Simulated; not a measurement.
# MgRh (Pm-3m): reference runs

Reference runs on MgRh: the cell as given and a disturbed copy.

Everything below comes from runs of the program. Logs are shortened: lines on timing, memory, paths and dates and some standing lists are left out, and cuts for length are marked.

### 1 Starting point

The structure is cubic, space group Pm-3m (No. 221). The conventional cell has a = 3.099 Å, b = 3.099 Å, c = 3.099 Å, α = 90.00°, β = 90.00°, γ = 90.00°. Rh (site symmetry m-3m) is surrounded by 8 Mg at 2.68 Å. Around Mg (site symmetry m-3m) lie 8 Rh at 2.68 Å.

### 2 Single point, PBE

Contents of input.yaml:

```yaml
crystal:
  lattice:
    - [3.0992, 0.0, 0.0]
    - [0.0, 3.0992, 0.0]
    - [0.0, 0.0, 3.0992]
  atoms:
    - { symbol: Rh, position: [0.5, 0.5, 0.5] }
    - { symbol: Mg, position: [0.0, 0.0, 0.0] }
hamiltonian:
  xc: pbe
  pseudopotentials: { kind: paw }
kpoints:
  mp_grid: { grid: [9, 9, 9] }
scf:
  occupations: { method: fermi_dirac, width: 0.05 }
output:
  forces: true
  stress: true
  eigenvalues: true
  write_density: true
  write_potential: true
  elf: true
  volumetric_format: npy
```

Potentials or basis: built-in PAW.

Started as:

```console
dft run input.yaml --threads 2 --pin off --max-ram 5120MiB --backend cpu --events-out ev --progress --plain --runs-dir out
```

The program printed:

```text
Warning: RAYON_NUM_THREADS=2 ignored (pool sized by the plan → 2); use --threads N
Engine: dft, aarch64-unknown-linux-gnu
Pseudopotentials: kind: paw
Pseudopotential: Rh, paw, valence charge 17, recommended cutoff 420 eV (normal), Rh.paw
Pseudopotential: Mg, paw, valence charge 10, recommended cutoff 420 eV (normal), Mg.paw
Functional definition: PBE
  parameter kappa = 0.804
  parameter beta = 0.06672455060314922
  exchange = pbe_x(kappa = kappa, mu = beta*pi^2/3)
  correlation = pbe_c(beta = beta)
Crystal: 2 atoms, lattice volume = 29.768 Å³
Basis set: ecut = 420 eV, 587 PW (Γ), exchange–correlation on 48×48×48 points (8 copies of the dense FFT grid, shifted against one another)
Bands: 18, of which v1, the nominal top of the filled ones, is band 14 counted from 1 (13 counted from 0)
Symmetry: 48 space group operations
Space group: Pm-3m (ITA 221), of the structure as read, at distance tolerance 3.1e-5 Å
k-points: 35 of 729
Non-local potential: Rh, projectors of the file, l = 0: 3, l = 1: 2, l = 2: 2, l = 3: 1
Non-local potential: Mg, projectors of the file, l = 0: 3, l = 1: 2, l = 2: 1
PAW form: soft (Blöchl's): semilocal exchange-correlation on the pseudo side does not see the compensation charge
PAW one-centre angular grid: Rh, 590 points (default); XC on 64 Gauss nodes
PAW one-centre angular grid: Mg, 110 points (default); XC on 64 Gauss nodes
Initial density: superposition of atomic densities (neutral atoms: chi_scale 0, normalization atom), corrected by the library's trained network
Initial wavefunctions: pseudopotential atomic-orbital guess
Functional: x = pbe(κ = 0.804, μ = 0.2195149727645171), c = pbe(β = 0.06672455060314922)
SCF iter   1: F=—  HF=-8327.573472 eV  |F-HF|=—  |Δ(HF+E_count)|=         —  Δρ=3.38e-3  dr2=4.93e-3  ethr=1.77e-3  ⟨swp⟩=5.2  Hψ=2787  notcnv=0
preconditioner: auto → none  [metal: Δε(μ)=0.044 eV  Ē_g=8.985 eV  σ=0.050 eV  W_gap=0.21  n_scr=6 (ndim 8)  ℏωp=22.6 eV  f_vac=0.000  D(μ)=1.22/eV (n_scr^D=6)  sad-step TF]
SCF iter   2: F=—  HF=-8327.574566 eV  |F-HF|=—  |Δ(HF+E_count)|=   1.09e-3  Δρ=2.36e-3  dr2=2.64e-3  ethr=1.83e-5  ⟨swp⟩=2.0  Hψ=1066  notcnv=0
SCF iter   3: F=—  HF=-8327.574121 eV  |F-HF|=—  |Δ(HF+E_count)|=   4.44e-4  Δρ=7.13e-4  dr2=2.82e-4  ethr=9.77e-6  ⟨swp⟩=1.1  Hψ=633  notcnv=0
SCF iter   4: F=—  HF=-8327.574069 eV  |F-HF|=—  |Δ(HF+E_count)|=   5.27e-5  Δρ=2.43e-4  dr2=2.47e-5  ethr=1.05e-6  ⟨swp⟩=2.0  Hψ=798  notcnv=0
SCF iter   5: F=—  HF=-8327.574068 eV  |F-HF|=—  |Δ(HF+E_count)|=   6.40e-7  Δρ=5.44e-5  dr2=1.43e-6  ethr=9.16e-8  ⟨swp⟩=1.4  Hψ=671  notcnv=0
SCF iter   6: F=-8327.574068 eV  HF=-8327.574068 eV  |F-HF|=1.72e-8  |Δ(HF+E_count)|=   3.03e-7  Δρ=7.53e-6  dr2=1.98e-8  ethr=3.70e-10  ⟨swp⟩=6.5  Hψ=3630  notcnv=0
SCF 1 converged in 6 iterations: F = -8327.574068 eV  dr2 = 1.98e-8
SCF converged after 6 iterations
Free energy (F): -8327.574068 eV
Harris-Foulkes:  -8327.574068 eV  (|F-HF|=1.72e-8)
Internal energy: -8327.564217 eV  (E = F + TS)
E sigma→0 (E₀):  -8327.569143 eV
Entropy (-TS):   -0.009850 eV (-4.925 meV/atom)
Fermi energy:    13.897836 eV
--- Per-component energies (eV) ---
  E_band       = -464.150927
  E_kinetic    = 653.450290
  E_local      = -3255.420284  (includes V_loc(G=0)·N_el)
  E_nonlocal   = 452.726884
  E_hartree    = 1151.152579
  E_xc         = -251.965280
  E_vxc        = -317.338149  (∫ρ·V_xc dr)
  E_paw        = -3880.039598  (= ΣΔE_a)
  E_vpaw       = -299.881291  (= ΣTr[D̂ρ^β])
  E_aug_tail   = 0.000881  (compensation charges beyond the density's cutoff)
  E_ewald      = -3197.469689
  E_smearing   = -0.009850  (= −TS)
  E_closure    = 0.000000  (closes the sum)
  Σ components = -8327.574068   (vs F -8327.574068, Δ=0.00e0)
--- Forces (eV/Å), atoms counted from 1 ---
  atom   1  Rh     0.00000000     0.00000000    -0.00000000
  atom   2  Mg    -0.00000000    -0.00000000    -0.00000000
  max |Σ_I F_I| component: 7.53e-29 eV/Å
--- Stress (GPa, compression-positive) ---
        2.599665       0.000000       0.000000
        0.000000       2.599665       0.000000
        0.000000       0.000000       2.599665
  P = ⅓ Tr σ = 2.5997 GPa (25.997 kbar)
--- Band table (eV; the first three rows and the last of 35) ---
  k-point 0: bands = ["-63.3342", "-60.1007", "-31.2273", "-31.2273", "-31.2273", "-26.8449", "-26.8449", "-26.8449", "6.9405", "11.0352", "11.0352", "13.7199", "13.7199", "13.7199", "22.2540", "22.2540", "22.2540", "25.3656"]
  k-point 1: bands = ["-63.3335", "-60.1005", "-31.2378", "-31.2261", "-31.2261", "-26.8484", "-26.8450", "-26.8450", "7.1587", "11.0889", "11.1343", "13.5775", "13.5775", "13.7360", "20.8620", "22.5709", "22.5709", "25.0843"]
  k-point 2: bands = ["-63.3317", "-60.1002", "-31.2643", "-31.2233", "-31.2233", "-26.8572", "-26.8454", "-26.8454", "7.7823", "11.2298", "11.3714", "13.2461", "13.2461", "13.7770", "18.7101", "23.4093", "23.4093", "24.4044"]
  k-point 34: bands = ["-63.3172", "-60.0966", "-31.2970", "-31.2965", "-31.2965", "-26.8689", "-26.8689", "-26.8684", "10.7978", "10.9012", "10.9012", "14.4468", "14.4468", "17.5385", "18.7016", "18.7016", "21.4652", "23.2371"]
```

v_z.tsv:

```text
# z_ang	v_es[eV]	v_tot[eV]
# format = dft-planar-average/11
# xc	pbe
# density_cutoff_ev	1680
# datasets	Rh=:simpson_from_first_knot:soft	Mg=:simpson_from_first_knot:soft
# lattice	3.099200000	0.000000000	0.000000000
# lattice	0.000000000	3.099200000	0.000000000
# lattice	0.000000000	0.000000000	3.099200000
# sites	2
# site	45	1.549600000	1.549600000	1.549600000
# site	12	0.000000000	0.000000000	0.000000000
0.000000	4.580407e0	-5.521151e0
0.129133	5.062674e0	-5.008291e0
0.258267	6.365516e0	-3.630531e0
0.387400	8.068480e0	-1.844100e0
0.516533	9.587512e0	-3.288677e-1
0.645667	1.022751e1	9.368463e-2
[... 16 lines left out ...]
2.840933	6.365516e0	-3.630531e0
2.970067	5.062674e0	-5.008291e0
```

Wall time 0.93 s (2 threads of Arm Neoverse V1, shared host); peak memory 0.28 GiB.

Results:

```
Free energy            : -8327.5741 eV
Pressure               : 2.6 GPa
Band gap on the k mesh : none (metal or under the smearing width)
```

### 3 Single point, PBE (atoms moved at random, drawn with an rms of 0.05 Å)

Contents of input.yaml:

```yaml
crystal:
  lattice:
    - [3.0992, 0.0, 0.0]
    - [0.0, 3.0992, 0.0]
    - [0.0, 0.0, 3.0992]
  atoms:
    - { symbol: Rh, position: [0.492598, 0.5305, 0.5073] }
    - { symbol: Mg, position: [0.008801, 0.018404, -7.1e-05] }
hamiltonian:
  xc: pbe
  pseudopotentials: { kind: paw }
kpoints:
  mp_grid: { grid: [9, 9, 9] }
scf:
  occupations: { method: fermi_dirac, width: 0.05 }
output:
  forces: true
  stress: true
  eigenvalues: true
```

Potentials or basis: built-in PAW.

Started as:

```console
dft run input.yaml --threads 2 --pin off --max-ram 5120MiB --backend cpu --events-out ev --progress --plain --runs-dir out
```

Run time: 7.9 s. Hardware: 2 threads of Arm Neoverse V1, shared host; peak memory 0.47 GiB.

It converged, with:

```
Free energy            : -8327.5613 eV
Pressure               : 2.8 GPa
Largest force          : 0.385 eV/Å
Band gap on the k mesh : none (metal or under the smearing width)
```

Forces in eV/Å, atoms in the order of the input:
```
Rh   0.289 -0.217 -0.132
Mg  -0.289  0.217  0.132
```

Stress tensor (GPa, compression positive):
```
 2.73 -0.17 -0.11
-0.17  2.79  0.08
-0.11  0.08  2.84
```

Levels at points of the mesh, in eV from the Fermi level:
```tsv
k point	band 11	band 12	band 13	band 14	band 15	band 16	band 17	band 18
(0.00, 0.00, 0.00)	-2.86	-0.18	-0.18	-0.18	8.35	8.35	8.37	11.48
```
